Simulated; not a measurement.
**CaAlSiH (P3m1) under strain**

CaAlSiH (P3m1) from a database structure, relaxed with r2SCAN in a PAW code. It is trigonal, P3m1 (No. 156); a = 4.128 Å, c = 4.724 Å in the conventional setting, 17.43 Å³ an atom. Around Ca lie 3 H at 2.42 Å and 6 Si at 3.14–3.58 Å; around Al lie 1 H at 1.73 Å and 3 Si at 2.44 Å; around Si lie 3 Al at 2.44 Å and 6 Ca at 3.14–3.58 Å; around H lie 1 Al at 1.73 Å and 3 Ca at 2.42 Å.

The axes x, y and z are those of this cell:
```xyz
4
Lattice="4.1278 0.0000 0.0000 -2.0639 3.5748 0.0000 0.0000 0.0000 4.7242" Properties=species:S:1:pos:R:3 pbc="T T T"
Ca    0.0000    0.0000    4.7144
Al    2.0639    1.1916    2.1527
Si    0.0000    2.3832    2.6654
H     2.0639    1.1916    0.4198
```

Unstrained: The PBE gap is indirect, 0.394 eV (A to k = (0, 0.456, 0.159)), below the direct gap of 1.238 eV at M. The r2SCAN gap is indirect, 0.633 eV (A to M), below the direct gap of 1.449 eV at M. HSE06 gives an indirect gap of 0.880 eV, from A to M; the least direct gap is 1.684 eV at M. Meshes: PBE 12×12×6, r2SCAN 12×12×6, HSE06 6×6×4. Strains are changes of length per length, and xy shears are angles. After each strain the atoms were relaxed again with r2SCAN in this cell and within any symmetry left, so distortions that break it or need a larger cell weren't tested; points keep the names that they have in the unstrained zone. The values are computed, spin-unpolarised, and not measurements.

Changes of the least gap in eV (an overlap counts as a negative gap):
```tsv
strain	volume change (%)	space group	PBE	r2SCAN	HSE06	energy rise, r2SCAN (meV/atom)
uniaxial +1.15 % along z	+1.1	P3m1	+0.043	+0.035	+0.039	0.4
isotropic +3.65 % on every length	+11.4	P3m1	+0.040	+0.031	+0.042	37.8
uniaxial -4.97 % along x	-5.0	Cm	+0.022	-0.022	-0.032	22.8
xy shear, engineering strain (angle) -0.32 %	0.0	P1	-0.010	-0.006	-0.006	0.0
```

Uniaxial +1.15 % along z, other directions held. HSE06: the gap goes from 0.880 to 0.919 eV (+0.039 eV). Stress change with r2SCAN, compression positive: xx -0.26, yy -0.26, zz -0.78 GPa.

Isotropic +3.65 % on every length. HSE06: the gap goes from 0.880 to 0.922 eV (+0.042 eV). Stress change with r2SCAN, compression positive: xx -6.68, yy -6.68, zz -3.35 GPa. For HSE06, dE_g/d ln V = 0.4 eV over this step.

Uniaxial -4.97 % along x, other directions held. HSE06: the gap goes from 0.880 to 0.848 eV (-0.032 eV). Stress change with r2SCAN, compression positive: xx +8.90, yy +2.91, zz +1.45, yz +0.84 GPa.

Xy shear, engineering strain (angle) -0.32 %. HSE06: the gap goes from 0.880 to 0.874 eV (-0.006 eV). Stress change with r2SCAN, compression positive: xx 0.00, yy 0.00, zz 0.00, xy +0.17, xz +0.04 GPa.

Coordinates of k points refer to the reciprocal vectors of the primitive cell of the runs.

The meshes of the hybrids are coarse, so their gaps aren't converged to the digits shown.

Wall times with 4 atoms in the input: PBE single point (5 runs), 2.9 to 11 s each; r2SCAN single point (5 runs), 7.2 to 29 s each; HSE06 single point (5 runs), 31 to 60 s each. They ran on 4 threads of Arm Neoverse V2. Launch command: `dft run input.yaml --threads 4 --pin off --max-ram 4608MiB --backend cpu --events-out ev --progress --plain --runs-dir out`. This isn't a like-for-like benchmark. The hosts were shared, so the times are rough. The program was a development build.
